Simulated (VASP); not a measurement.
**NbAgO3 in VASP: one cell, several levels of theory**

Aim: gap, levels, forces and stress of NbAgO3 built on the database structure prototype at fixed geometry. Runs: PBE, r2SCAN. The results are then set beside those of the unnamed code for the same cell.

The runs shown are made with VASP 6.6.1. PAW datasets, plane waves. The values are computed, spin-unpolarised, and not measurements.

### 1 Starting point

The cell comes from an earlier relaxation with r2SCAN in another program.

Space group Pm-3m (No. 221), cubic; a = 3.961 Å in the conventional setting, 12.43 Å³ an atom. Around Nb lie 6 O at 1.98 Å; around Ag lie 12 O at 2.80 Å; around O lie 2 Nb at 1.98 Å and 4 Ag at 2.80 Å.

As a file:

```cif
data_structure
_symmetry_space_group_name_H-M 'Pm-3m'
_symmetry_Int_Tables_number 221
_cell_length_a 3.9615
_cell_length_b 3.9615
_cell_length_c 3.9615
_cell_angle_alpha 90.000
_cell_angle_beta 90.000
_cell_angle_gamma 90.000
_cell_volume 62.17
loop_
_atom_site_label
_atom_site_type_symbol
_atom_site_symmetry_multiplicity
_atom_site_Wyckoff_symbol
_atom_site_fract_x
_atom_site_fract_y
_atom_site_fract_z
_atom_site_occupancy
Nb1 Nb 1 a 0.00000 0.00000 0.00000 1
Ag1 Ag 1 b 0.50000 0.50000 0.50000 1
O1 O 3 d 0.50000 0.00000 0.00000 1
```

### 2 PBE

INCAR reads:

```
ENCUT = 520.000000
SIGMA = 0.020000
EDIFF = 1.00e-07
GGA = PE
PREC = Accurate
IBRION = -1
ISIF = 2
ISMEAR = -1
NBANDS = 29
NELM = 120
NSW = 0
LASPH = .TRUE.
LCHARG = .FALSE.
LWAVE = .FALSE.
LREAL = .FALSE.
```

KPOINTS reads:

```
KPOINTS created by Atomic Simulation Environment
0
Gamma
6 6 6
0 0 0
```

KPOINTS_OPT reads:

```
special points
6
Reciprocal
0.0000000000 0.0000000000 0.0000000000 1
0.0000000000 0.5000000000 0.0000000000 1
0.5000000000 0.5000000000 0.0000000000 1
0.5000000000 0.5000000000 0.5000000000 1
0.0000000000 0.5000000000 0.5000000000 1
0.0000000000 0.0000000000 0.5000000000 1
```

POSCAR reads:

```
Nb Ag O
 1.0000000000000000
     3.9614601411568522    0.0000000000000000    0.0000000000000000
    -0.0000000000000000    3.9614601411568522   -0.0000000000000000
     0.0000000000000000   -0.0000000000000000    3.9614601411568522
 Nb  Ag  O
   1   1   3
Cartesian
  0.0000000000000000 -0.0000000000000000 -0.0000000000000000
  1.9807300705784261  1.9807300705784261  1.9807300705784261
  1.9807300705784261  0.0000000000000000  0.0000000000000000
 -0.0000000000000000  1.9807300705784261 -0.0000000000000000
  0.0000000000000000 -0.0000000000000000  1.9807300705784261
```

The run uses the recommended PBE PAW datasets (42 valence electrons a neutral cell).

The run is started by

```console
> mpirun -np 1 vasp_std
```

Standard output, without the iteration lines:

```text
POSCAR found type information on POSCAR NbAgO
 POSCAR found :  3 types and       5 ions
 LDA part: xc-table for (Slater+PW92), standard interpolation
 POSCAR, INCAR and KPOINTS ok, starting setup
 FFT: planning ... GRIDC
 FFT: planning ... GRID_SOFT
 FFT: planning ... GRID
 WAVECAR not read
 entering main loop
 Start KPOINTS_OPT (optional k-point list driver)
k-point batch [1-6\6]
```

OSZICAR:

```text
N       E                     dE             d eps       ncg     rms          rms(c)
DAV:   1     0.392683294459E+03    0.39268E+03   -0.23234E+04  1160   0.147E+03
DAV:   2    -0.185711438160E+02   -0.41125E+03   -0.39573E+03  1419   0.452E+02
DAV:   3    -0.443471019471E+02   -0.25776E+02   -0.25400E+02  1422   0.112E+02
DAV:   4    -0.460068819390E+02   -0.16598E+01   -0.16570E+01  2055   0.256E+01
DAV:   5    -0.460177286365E+02   -0.10847E-01   -0.10843E-01  1399   0.192E+00    0.194E+01
DAV:   6    -0.373905217299E+02    0.86272E+01   -0.35455E+01  1685   0.466E+01    0.793E+00
DAV:   7    -0.370642642847E+02    0.32626E+00   -0.32200E+00  1676   0.141E+01    0.439E+00
DAV:   8    -0.370434661828E+02    0.20798E-01   -0.50098E-01  1829   0.654E+00    0.130E+00
DAV:   9    -0.370236316336E+02    0.19835E-01   -0.59240E-02  1658   0.212E+00    0.567E-01
DAV:  10    -0.370217496854E+02    0.18819E-02   -0.19228E-02  1666   0.112E+00    0.115E-01
DAV:  11    -0.370216336907E+02    0.11599E-03   -0.12993E-03  1632   0.303E-01    0.477E-02
DAV:  12    -0.370216324190E+02    0.12717E-05   -0.30610E-04  1682   0.161E-01    0.319E-02
DAV:  13    -0.370216393642E+02   -0.69452E-05   -0.35945E-05  1605   0.544E-02    0.588E-03
DAV:  14    -0.370216396958E+02   -0.33164E-06   -0.19980E-06  1762   0.123E-02    0.307E-03
DAV:  15    -0.370216393981E+02    0.29774E-06   -0.54224E-07  1563   0.571E-03    0.933E-04
DAV:  16    -0.370216394458E+02   -0.47753E-07   -0.39310E-08   785   0.186E-03
   1 F= -.37021639E+02 E0= -.37021639E+02  d E =-.106644E-12
       N       E                     dE             ncg
DAV:   1     0.233930466005E+04   -0.54092E+04      348
DAV:   2    -0.595384353265E+02   -0.23988E+04      412
DAV:   3    -0.216018095105E+03   -0.15648E+03      470
DAV:   4    -0.223278376653E+03   -0.72603E+01      511
DAV:   5    -0.223479958568E+03   -0.20158E+00      505
DAV:   6    -0.223482697431E+03   -0.27389E-02      490
DAV:   7    -0.223482739957E+03   -0.42526E-04      505
DAV:   8    -0.223482740643E+03   -0.68679E-06      402
DAV:   9    -0.223482740687E+03   -0.43212E-07      363
```

The lines after F= are the extra pass for the points of KPOINTS_OPT, at fixed density; their E is not a total energy.

From OUTCAR:

```text
k-points           NKPTS =     20   k-points in BZ     NKDIM =     20   number of bands    NBANDS=     29

   NELECT =      42.0000    total number of electrons

   dimension x,y,z NGX =    30 NGY =   30 NGZ =   30
   dimension x,y,z NGXF=    60 NGYF=   60 NGZF=   60

  energy-cutoff  :      520.00
  volume of cell :       62.17
      direct lattice vectors                 reciprocal lattice vectors
     3.961460141  0.000000000  0.000000000     0.252432175  0.000000000  0.000000000
     0.000000000  3.961460141  0.000000000     0.000000000  0.252432175  0.000000000
     0.000000000  0.000000000  3.961460141     0.000000000  0.000000000  0.252432175

 k-points in reciprocal lattice and weights: KPOINTS created by Atomic Simulation Env
   0.00000000  0.00000000  0.00000000       0.005
   0.16666667  0.00000000  0.00000000       0.028
   0.33333333  0.00000000  0.00000000       0.028
   0.50000000  0.00000000  0.00000000       0.014
   0.16666667  0.16666667  0.00000000       0.056
   0.33333333  0.16666667  0.00000000       0.111
   0.50000000  0.16666667  0.00000000       0.056
   0.33333333  0.33333333  0.00000000       0.056
[... 12 more k-points ...]

 E-fermi :   5.7779

 k-point     1 :       0.0000    0.0000    0.0000
  band No.  band energies     occupation
      1     -49.9097      2.00000
      2     -25.9870      2.00000
      3     -25.9870      2.00000
      4     -25.9870      2.00000
      5     -12.4838      2.00000
      6     -11.9281      2.00000
      7     -11.9281      2.00000
      8       2.3205      2.00000
      9       2.3205      2.00000
     10       2.3205      2.00000
     11       3.5473      2.00000
     12       3.5473      2.00000
     13       3.6305      2.00000
     14       3.6305      2.00000
     15       3.6305      2.00000
     16       3.8194      2.00000
     17       3.8194      2.00000
     18       3.8194      2.00000
     19       4.1460      2.00000
     20       4.1460      2.00000
     21       4.1460      2.00000
     22       6.8611      0.00000
     23       6.8611      0.00000
     24       6.8611      0.00000
     25       7.0515      0.00000
     26      10.5942      0.00000
     27      10.5942      0.00000
     28      17.4441      0.00000
     29      17.4441      0.00000

 k-point     2 :       0.1667    0.0000    0.0000
  band No.  band energies     occupation
      1     -49.9090      2.00000
      2     -26.0265      2.00000
      3     -25.9857      2.00000
      4     -25.9857      2.00000
      5     -12.3842      2.00000
      6     -11.9206      2.00000
      7     -11.7441      2.00000
      8       1.7814      2.00000
      9       2.2138      2.00000
     10       2.2138      2.00000
     11       2.9882      2.00000
     12       3.0057      2.00000
     13       3.0057      2.00000
     14       3.1735      2.00000
     15       3.6250      2.00000
     16       3.6604      2.00000
     17       3.9778      2.00000
     18       3.9778      2.00000
     19       4.3655      2.00000
     20       4.3753      2.00000
     21       4.3753      2.00000
     22       6.8210      0.00000
     23       7.5436      0.00000
     24       7.5436      0.00000
     25       7.7042      0.00000
     26      10.5985      0.00000
     27      11.6674      0.00000
     28      15.5115      0.00000
     29      17.3025      0.00000

 k-point     3 :       0.3333    0.0000    0.0000
  band No.  band energies     occupation
      1     -49.9076      2.00000
      2     -26.1040      2.00000
      3     -25.9831      2.00000
      4     -25.9831      2.00000
      5     -12.2787      2.00000
      6     -11.9065      2.00000
      7     -11.2289      2.00000
      8       0.4135      2.00000
      9       2.0427      2.00000
     10       2.0427      2.00000
     11       2.2050      2.00000
     12       2.3700      2.00000
     13       2.3700      2.00000
     14       2.4909      2.00000
     15       3.7225      2.00000
     16       3.7811      2.00000
     17       3.8465      2.00000
     18       3.8465      2.00000
     19       4.8354      2.00000
     20       4.8741      2.00000
     21       4.8741      2.00000
     22       6.7384      0.00000
     23       8.7225      0.00000
     24       8.7225      0.00000
     25       9.0842      0.00000
     26      10.6062      0.00000
     27      12.7462      0.00000
     28      13.8406      0.00000
     29      17.0602      0.00000

 k-point     4 :       0.5000    0.0000    0.0000
  band No.  band energies     occupation
      1     -49.9069      2.00000
      2     -26.1421      2.00000
      3     -25.9818      2.00000
      4     -25.9818      2.00000
      5     -12.2473      2.00000
      6     -11.8993      2.00000
      7     -10.9141      2.00000
      8      -0.3253      2.00000
      9       1.9222      2.00000
     10       2.0163      2.00000
     11       2.0163      2.00000
     12       2.0750      2.00000
     13       2.0750      2.00000
     14       2.3075      2.00000
     15       3.7548      2.00000
     16       3.8113      2.00000
     17       3.8113      2.00000
     18       3.8614      2.00000
     19       5.0044      2.00000
     20       5.0763      2.00000
     21       5.0763      2.00000
     22       6.6957      0.00000
     23       9.2849      0.00000
     24       9.2849      0.00000
     25      10.3069      0.00000
     26      10.6097      0.00000
     27      11.6131      0.00000
     28      14.1064      0.00000
     29      16.9765      0.00000

[... the tables of k-points 5 to 20 left out ...]

  Total        1.6810482      1.6810482      1.6810482     -0.0000000     -0.0000000      0.0000000
  in kB       43.3236351     43.3236351     43.3236351     -0.0000000     -0.0000000      0.0000000
  external PRESSURE =      43.3236351 kB  Pullay stress =       0.0000000 kB

 POSITION                                       TOTAL-FORCE (eV/Angst)
 -----------------------------------------------------------------------------------
      0.00000      0.00000      0.00000         0.000000      0.000000      0.000000
      1.98073      1.98073      1.98073         0.000000      0.000000      0.000000
      1.98073      0.00000      0.00000         0.000000      0.000000      0.000000
      0.00000      1.98073      0.00000         0.000000      0.000000      0.000000
      0.00000      0.00000      1.98073         0.000000      0.000000      0.000000
 -----------------------------------------------------------------------------------
    total drift:                                0.000000     -0.000000      0.000000

  FREE ENERGIE OF THE ION-ELECTRON SYSTEM (eV)
  ---------------------------------------------------
  free  energy   TOTEN  =       -37.0216394458 eV

  energy  without entropy=      -37.0216394458  energy(sigma->0) =      -37.02163945
```

Hardware: 1 MPI rank of Intel Xeon Platinum 8488C, shared host.

The levels at the points of KPOINTS_OPT are read from vasprun.xml.

Near the gap, in eV above the top of the last filled band v; c is the band after it:

```
point    v−1      v     c   c+1
    Γ  -1.12  -1.12  1.60  1.60
    X  -0.19  -0.19  1.43  4.02
    M  -0.60   0.00  4.06  4.06
    R  -0.34  -0.34  3.48  5.18
```

Gap with PBE: 1.43 eV, valence top at M, conduction bottom at X. Least direct gap: 1.62 eV. Pressure: 4.33 GPa; the forces vanish within 0.01 eV/Å.

[end of part 1 of 2]

Wall time of the runs with 5 atoms in the input: PBE single point, 54 s; r2SCAN single point, 2.1 min. They ran on one MPI rank of Intel Xeon Platinum 8488C. This isn't a like-for-like benchmark. The machines were shared with other jobs, which can slow a run.
